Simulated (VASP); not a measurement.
Runs of VASP 6.6.1 on NdSb. Symmetry: Fm-3m, No. 225, cubic system. The conventional cell has a = 6.338 Å, b = 6.338 Å, c = 6.338 Å, α = 90.00°, β = 90.00°, γ = 90.00°. Nd (site symmetry m-3m) is surrounded by 6 Sb at 3.17 Å. Around Sb (site symmetry m-3m) lie 6 Nd at 3.17 Å. 

| task | potentials or basis | cell | cutoff (eV) | smearing | gap on the mesh (eV) | pressure (GPa) | moment (μB) | relaxed volume (Å³/atom) |
| --- | --- | --- | --- | --- | --- | --- | --- | --- |
| band structure | VASP PAW PBE potentials, release 64 (Nd_3, Sb), 4f in core | as given | 520 | fermi-dirac 0.05 eV | - | 1.7 | 0.00 | - |
| band structure | VASP PAW PBE potentials, release 64 (Nd_3, Sb), 4f in core | as given | 600 | fermi-dirac 0.05 eV | - | 1.7 | 0.00 | - |
| relaxation of cell and atoms | VASP PAW PBE potentials, release 64 (Nd, Sb) | relaxed | 580 | fermi-dirac 0.05 eV | none | 0.0 | 3.10 | (b) |
| relaxation of cell and atoms | VASP PAW PBE potentials, release 64 (Nd_3, Sb), 4f in core | relaxed | 680 | fermi-dirac 0.05 eV | none | 0.0 | 0.00 | 32.75 |
| relaxation of cell and atoms | VASP PAW PBE potentials, release 64 (Nd_3, Sb), 4f in core | relaxed | 600 | fermi-dirac 0.05 eV | none | 0.0 | 0.00 | 32.75 |
| band structure | VASP PAW PBE potentials, release 64 (Nd, Sb) | as given | 500 | fermi-dirac 0.05 eV | - | 2.3 | 3.09 | - |
| single point | VASP PAW PBE potentials, release 64 (Nd, Sb) | as given | 520 | gaussian 0.029 eV | none | 2.2 | (a) | - |

Alike in all rows: level PBE; spin collinear, ferromagnetic start; k mesh 7 × 7 × 7.

Problem. Estimate the missing entries.

Solution. (a) 3.04; (b) 33.33.

Caveats: the magnetic or orbital state may not be the lowest; spin-orbit coupling is left out, which moves the levels of the heavy elements; the 4f electrons are frozen in the core as for a trivalent ion, so they carry no moment and show no levels (some runs); without U or exact exchange the f levels are misplaced, which can close gaps and shift moments and volumes (some runs).

A k mesh can miss the band edges, and the runs leave out spin-orbit coupling on Nd, Sb.

A gap of «none» marks a metal or a gap under the smearing width.

The runs don't all hold the same shells in valence.

Wall time of the runs with 2 atoms in the input: PBE single point, 63 s; PBE cell relaxation (3 runs), 77 s to 4.7 min each; PBE band structure (3 runs), 87 s to 3.7 min each. They ran on one MPI rank of Intel Xeon 6975P-C (Granite Rapids). Launch command: `mpirun -np 1 vasp_std > vasp.out`. Each time covers all that its run computed. The hosts were shared with other jobs.
